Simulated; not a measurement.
Crystal: NiO2.

```
CELL_PARAMETERS angstrom
2.43770 -1.40705 0.00000
2.43770 1.40705 0.00000
-1.60732 0.00000 4.52531
ATOMIC_POSITIONS crystal
Ni 0.00000 0.00000 0.00000
O 0.26200 0.26200 0.76900
O 0.73800 0.73800 0.23100
```

```yaml
Program: an electronic-structure code
Task: single point
Functional: PBEsol
Potentials_or_basis: all-electron LAPW, scalar-relativistic
Cutoff: 451 eV (chosen from the basis error)
Basis_error_allowed: 0.001 eV/atom
k_mesh: 11 × 11 × 6
Occupations: fermi-dirac, width 0.05 eV
Spin: collinear spin, ferromagnetic start
Starting_moments: "[1.0, 0.0, 0.0] μB"
```

On this cell: pressure -17.4 GPa; largest force 2.121 eV/Å; net moment 0.00 μB per cell; band gap on the k mesh 0.68 eV, indirect (least direct gap 0.83 eV).

The same run follows on a disturbed copy (atoms moved at random, drawn with an rms of 0.05 Å):

```
CELL_PARAMETERS angstrom
2.43770 -1.40705 0.00000
2.43770 1.40705 0.00000
-1.60732 0.00000 4.52531
ATOMIC_POSITIONS crystal
Ni 0.01786 0.99624 0.00669
O 0.26107 0.27106 0.77033
O 0.74577 0.74526 0.24775
```

Question: What changes?

Answer: The energy moves by +59.9 meV/atom; pressure -20.5 GPa; largest force 2.713 eV/Å; net moment 0.00 μB per cell; band gap on the k mesh 0.61 eV, indirect (least direct gap 0.73 eV).

Forces on the atoms (eV/Å):
```
Ni  -0.135  0.624  0.238
O   -0.145 -0.377  2.449
O    0.280 -0.247 -2.687
```

Stress tensor (GPa, compression positive):
```
-18.05   0.15   2.32
  0.15 -17.00   0.68
  2.32   0.68 -26.34
```

Caveats: an odd mesh through Γ misses points on the zone boundary, where band edges often lie; the starting moments weren't kept; so large a pressure means that the cell lies far from this level's equilibrium, or that cutoff or potentials fall short (some runs); forces of over 1 eV/Å show positions far from the minimum, so gaps and moduli don't describe the material at rest (some runs).

Time and hardware: of two timed runs behind this (PBEsol single point; inputs of 3 atoms), the shorter needed 41 s of wall time and the longer 2.7 min, on 4 threads of Arm Neoverse V2. Launch command: `dft run input.yaml --threads 4 --pin off --max-ram 12288MiB --backend cpu --events-out ev --progress --plain --runs-dir out`. The hosts were shared with other jobs. The program was a development build.
